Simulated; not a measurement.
Runs of the program on CsCaH3. The structure is cubic, space group Pm-3m (No. 221). Conventional cell: a = 4.621 Å, b = 4.621 Å, c = 4.621 Å, α = 90.00°, β = 90.00°, γ = 90.00°. Around Cs (site symmetry m-3m) lie 12 H at 3.27 Å. Ca (site symmetry m-3m) has 6 H at 2.31 Å as nearest neighbours. Around H (site symmetry 4/mmm) lie 2 Ca at 2.31 Å. The cell comes from a database or a generator and needn't be the stable form of this composition.

```tsv
level	gap on the mesh (eV)	pressure (GPa)	relaxed volume (Å³/atom)
PBE+D3(BJ)-ATM	3.11	0.0	(a)
PBE+D3(BJ)	3.11	0.0	18.96
PBE+D4	3.13	0.0	19.23
PBE	3.16	0.0	(b)
```

Alike in all rows: task relaxation of cell and atoms; potentials or basis built-in PAW; no spin polarisation; cell relaxed; k mesh 6 × 6 × 6; cutoff (eV) 420; smearing fermi-dirac 0.05 eV.

Estimate the missing entries.

(a) 19.04; (b) 19.74.

Caveats: the plane-wave basis is chosen anew once the cell has moved, so the energies of steps on either side of that aren't comparable; spin-orbit coupling is left out, which moves the levels of the heavy elements.

A k mesh can miss the band edges, and the runs leave out spin-orbit coupling on Cs.

Time and hardware: 4 timed runs behind this (inputs of 5 atoms) needed 2.3 to 4.7 s of wall time each, on 2 threads of Arm Neoverse V2. For example: PBE cell relaxation, 2.3 s; PBE+D3(BJ) cell relaxation, 4.1 s; PBE+D4 cell relaxation, 4.5 s. This isn't a like-for-like benchmark. The hosts were shared with other jobs. The program was a development build.
